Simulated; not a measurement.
Fixed-spin-moment curve of CrF$_{3}$

CrF$_{3}$ is taken as a measured crystal structure (space group R-3c), 8 atoms in the cell. Source: COD entry 2102659; it may be a high-temperature, high-pressure or metastable form.

```
Cr F
1.0
     2.31325    1.33556    4.38767
    -2.31325    1.33556    4.38767
     0.00000   -2.67111    4.38767
Cr F
2 6
Direct
  0.50000 0.50000 0.50000
  0.00000 0.00000 0.00000
  0.40900 0.09100 0.75000
  0.75000 0.40900 0.09100
  0.09100 0.75000 0.40900
  0.59100 0.90900 0.25000
  0.25000 0.59100 0.90900
  0.90900 0.25000 0.59100
```

Numbers behind element symbols give the atom's place in this list.

Level of theory: DFT, PBEsol, PAW, plane waves, scalar-relativistic.

| Item | Value |
| --- | --- |
| Plane-wave cutoff | 420 eV |
| k-point mesh | 5×5×5 (Γ-centred) |
| Occupations | Gaussian smearing, 0.05 eV |

Site moments are integrals over atomic spheres and don't add up to the total.

A semilocal functional without U tends to delocalise d and f electrons, and can give a metal where the real compound is an insulator.

For a metal this mesh leaves errors of several meV/atom.

Each run fixes N↑ − N↓ and starts with that moment spread in parallel over the Cr atoms; no search for lower states follows. Energies are free energies per cell above the lowest run, the runs with a free moment included. Each row is one local solution, which need not be the lowest state at that M. The run at M = 0 starts without moments and gives the spin-unpolarised solution; a state with cancelling moments wasn't tried, and may lie lower. The program warns that the SCF threshold is loose for stress, so pressures can be off by 0.1 GPa or more.

The run at M = 4.00 μB took 5.5 s on 2 threads of AMD EPYC 7R43 64-Core Processor, on a shared host, peak memory 0.47 GiB.

```tsv
fixed M (μB/cell)	F − F(lowest) (meV/cell)	moments of Cr1 Cr2 F3 F4 F5 F6 F7 F8 (μB)	absolute moment (μB)	pressure (GPa)
0.00	2949	0.00 0.00 0.00 0.00 0.00 0.00 0.00 0.00	0.00	2.8
2.00	1952	0.79 0.79 0.00 0.00 0.00 0.00 0.00 0.00	3.45	7.4
4.00	1484	1.57 1.57 0.02 0.02 0.02 0.02 0.02 0.02	4.10	6.6
6.00	0	2.33 2.33 0.03 0.03 0.03 0.03 0.03 0.03	6.15	9.8
8.00	5980	2.66 2.66 0.20 0.20 0.20 0.20 0.20 0.20	8.02	27.0
```

The lowest fixed-moment run is the one at M = 6.00 μB (0 meV). With the constraint released: “parallel moments, free total moment [Cr1 3.00, Cr2 3.00 μB]” ends at 6.00 μB, 0 meV; “parallel moments scaled by 0.1, free total moment [Cr1 0.30, Cr2 0.30 μB]” ends at 6.00 μB, 0 meV. No free run was started from opposed moments. At M = 2.00 μB the absolute moment far exceeds M, as opposite spins partly cancel within or between atoms, so the M = 0 row needn't join the others.
